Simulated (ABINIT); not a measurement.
# HgS (Fm-3m) in ABINIT: reference runs

How does HgS come out in PBE? The cell is run as given.

All numbers are computed with ABINIT 10.8.3 (patched build); they aren't measurements. Logs are shortened: lines on timing, memory, paths and dates and some standing lists are left out, and cuts for length are marked. The log counts tension as positive stress, the text compression.

**1. The structure**

It takes space group Fm-3m (No. 225, cubic). Conventional cell: a = 5.582 Å, b = 5.582 Å, c = 5.582 Å, α = 90.00°, β = 90.00°, γ = 90.00°. Around Hg (site symmetry m-3m) lie 6 S at 2.79 Å. Around S (site symmetry m-3m) lie 6 Hg at 2.79 Å.

Measurements of this composition are mostly on another form, of space group No. 152.

**2. Single point, PBE**

Input file run.abi:

```
pp_dirpath "./"
pseudos "Hg.GGA_PBE-JTH.xml, S.GGA_PBE-JTH.xml"

acell 7.4582533622 7.4582533622 7.4582533622
rprim
     0.0000000000     0.7071067812     0.7071067812
     0.7071067812     0.0000000000     0.7071067812
     0.7071067812     0.7071067812     0.0000000000
ntypat 2
znucl 80 16
natom 2
typat 1 2
xred
     0.0000000000     0.0000000000     0.0000000000
     0.5000000000     0.5000000000     0.5000000000

ecut 20.0
pawecutdg 40.0
pawxcdev 0

kptopt 1
ngkpt 8 8 8
nshiftk 1
shiftk 0.0 0.0 0.0

ixc 11

nband 13
occopt 3
tsmear 0.05 eV

nstep 100
tolvrs 1.0e-9

iomode 3
prtwf 0
prtden 0
prteig 0
prtebands 0
enunit 2
```

Potentials or basis: JTH PAW PBE v2.0.

On the command line:

```console
$ abinit run.abi > log 2>&1
```

run.abo:

```text
.Version 10.8.3 of ABINIT
 Symmetries : space group Fm -3 m (#225); Bravais cF (face-center cubic)
================================================================================
 Values of the parameters that define the memory need of the present run
     intxc =       0    ionmov =       0      iscf =      17    lmnmax =      18
     lnmax =       6     mgfft =      30  mpssoang =       3    mqgrid =    3001
     natom =       2  nloc_mem =       2    nspden =       1   nspinor =       1
    nsppol =       1      nsym =      48    n1xccc =       1    ntypat =       2
    occopt =       3   xclevel =       2
       mpw =        1283          nfft =       27000          nkpt =          29
 PAW method is used; the additional fine FFT grid is defined by:
   mgfftf=        45    nfftf =     91125
================================================================================
================================================================================

--------------------------------------------------------------------------------
------------- Echo of variables that govern the present computation ------------
--------------------------------------------------------------------------------
 -outvars: echo values of preprocessed input variables --------
            acell      7.4582533622E+00  7.4582533622E+00  7.4582533622E+00 Bohr
              amu      2.00590000E+02  3.20660000E+01
             ecut      2.00000000E+01 Hartree
           enunit           2
              ixc          11
         kptrlatt        8    0    0      0    8    0      0    0    8
          kptrlen      5.96660269E+01
            natom           2
            nband          13
            ngfft          30      30      30
          ngfftdg          45      45      45
             nkpt          29
            nstep         100
             nsym          48
           ntypat           2
           occopt           3
        pawecutdg      4.00000000E+01 Hartree
         pawxcdev           0
           prtden           0
        prtebands           0
           prteig           0
            prtwf           0
            rprim      0.0000000000E+00  7.0710678120E-01  7.0710678120E-01
                       7.0710678120E-01  0.0000000000E+00  7.0710678120E-01
                       7.0710678120E-01  7.0710678120E-01  0.0000000000E+00
          spgroup         225
           tolvrs      1.00000000E-09
           tsmear      1.83746611E-03 Hartree
            typat      1  2
           useylm           1
           xangst      0.0000000000E+00  0.0000000000E+00  0.0000000000E+00
                       2.7907649982E+00  2.7907649982E+00  2.7907649982E+00
            xcart      0.0000000000E+00  0.0000000000E+00  0.0000000000E+00
                       5.2737815283E+00  5.2737815283E+00  5.2737815283E+00
             xred      0.0000000000E+00  0.0000000000E+00  0.0000000000E+00
                       5.0000000000E-01  5.0000000000E-01  5.0000000000E-01
[... 143 lines left out ...]
 cartesian forces (hartree/bohr) at end:
    1     -0.00000000000000    -0.00000000000000    -0.00000000000000
    2     -0.00000000000000    -0.00000000000000    -0.00000000000000
 frms,max,avg= 0.0000000E+00 0.0000000E+00   0.000E+00  0.000E+00  0.000E+00 h/b

 cartesian forces (eV/Angstrom) at end:
    1     -0.00000000000000    -0.00000000000000    -0.00000000000000
    2     -0.00000000000000    -0.00000000000000    -0.00000000000000
 frms,max,avg= 0.0000000E+00 0.0000000E+00   0.000E+00  0.000E+00  0.000E+00 e/A
 length scales=  7.458253362200  7.458253362200  7.458253362200 bohr
              =  3.946737709739  3.946737709739  3.946737709739 angstroms
 Fermi (or HOMO) energy (hartree) =   0.16384   Average Vxc (hartree)=  -0.37112
 Eigenvalues (hartree) for nkpt=  29  k points:
 kpt#   1, nband= 13, wtk=  0.00195, kpt=  0.0000  0.0000  0.0000 (reduced coord)
  -0.31954   -0.06265   -0.06265   -0.06265   -0.06243   -0.06243    0.11883    0.11883
   0.11883    0.13093    0.51489    0.51489    0.51489
      occupation numbers for kpt#   1
   2.00000    2.00000    2.00000    2.00000    2.00000    2.00000    2.00000    2.00000
   2.00000    2.00000    0.00000    0.00000    0.00000
 prteigrs : prtvol=0 or 1, do not print more k-points.

 Fermi (or HOMO) energy (eV) =   4.45836   Average Vxc (eV)= -10.09857
 Eigenvalues (   eV  ) for nkpt=  29  k points:
 kpt#   1, nband= 13, wtk=  0.00195, kpt=  0.0000  0.0000  0.0000 (reduced coord)
  -8.69503   -1.70475   -1.70475   -1.70475   -1.69894   -1.69894    3.23360    3.23360
   3.23360    3.56292   14.01090   14.01090   14.01090
 prteigrs : prtvol=0 or 1, do not print more k-points.

--- !EnergyTerms
iteration_state     : {dtset: 1, }
comment             : Components of total free energy in Hartree
kinetic             :  1.49844923506630E+01
hartree             :  8.87069484786668E+00
xc                  : -6.88299916127557E+00
Ewald energy        : -4.65603620231651E+01
psp_core            :  2.82295649841927E+00
local_psp           : -2.78267620393259E+01
PAW spherical_terms :  2.05091250196127E+00
internal            : -5.25410670248564E+01
'-kT*entropy'       : -3.28562334470486E-04
total_energy        : -5.25413955871909E+01
total_energy_eV     : -1.42972420922593E+03
...

--- !EnergyTermsDC
iteration_state     : {dtset: 1, }
comment             : '"Double-counting" decomposition of free energy'
band_energy         : -7.59893596875810E-01
Ewald energy        : -4.65603620231651E+01
psp_core            :  2.82295649841927E+00
xc_dc               : -8.09023334996498E+00
PAW spherical_terms :  4.64291480974826E-02
internal            : -5.25411033234892E+01
'-kT*entropy'       : -3.28562334470486E-04
total_energy_dc     : -5.25414318858237E+01
total_energy_dc_eV  : -1.42972519696205E+03
...

--- !EnergyTermsWithPAWCore
iteration_state     : {dtset: 1, }
comment             : 'Components of total free energy, including PAW core contributions'
Total energy        : -2.00219121280316E+04
Total energy DC     : -2.00219121643303E+04
Total energy (eV)   : -5.44823984298960E+05
Total energy DC (eV): -5.44823985286696E+05
...

 Cartesian components of stress tensor (hartree/bohr^3)
  sigma(1 1)=  1.81061719E-05  sigma(3 2)=  0.00000000E+00
  sigma(2 2)=  1.81061719E-05  sigma(3 1)=  0.00000000E+00
  sigma(3 3)=  1.81061719E-05  sigma(2 1)=  0.00000000E+00

-Cartesian components of stress tensor (GPa)         [Pressure= -5.3270E-01 GPa]
- sigma(1 1)=  5.32701969E-01  sigma(3 2)=  0.00000000E+00
- sigma(2 2)=  5.32701969E-01  sigma(3 1)=  0.00000000E+00
- sigma(3 3)=  5.32701969E-01  sigma(2 1)=  0.00000000E+00

== END DATASET(S) ==============================================================
================================================================================

 -outvars: echo values of variables after computation  --------
            acell      7.4582533622E+00  7.4582533622E+00  7.4582533622E+00 Bohr
           etotal     -5.2541431886E+01
            fcart     -0.0000000000E+00 -0.0000000000E+00 -0.0000000000E+00
                      -0.0000000000E+00 -0.0000000000E+00 -0.0000000000E+00
            rprim      0.0000000000E+00  7.0710678120E-01  7.0710678120E-01
                       7.0710678120E-01  0.0000000000E+00  7.0710678120E-01
                       7.0710678120E-01  7.0710678120E-01  0.0000000000E+00
           strten      1.8106171905E-05  1.8106171905E-05  1.8106171905E-05
                       0.0000000000E+00  0.0000000000E+00  0.0000000000E+00
           xangst      0.0000000000E+00  0.0000000000E+00  0.0000000000E+00
                       2.7907649982E+00  2.7907649982E+00  2.7907649982E+00
             xred      0.0000000000E+00  0.0000000000E+00  0.0000000000E+00
                       5.0000000000E-01  5.0000000000E-01  5.0000000000E-01
 Calculation completed.
```

It took 20 s on 1 thread of Arm Neoverse V2, shared host; peak memory 0.11 GiB.

Results:

* Free energy: -1429.7252 eV
* Pressure: -0.5 GPa
* Band gap on the k mesh: none (metal or under the smearing width)
* Valence electrons inside the program's atomic spheres: Hg 9.87; S 3.49

Spin-orbit coupling is left out, which matters for the levels of Hg.
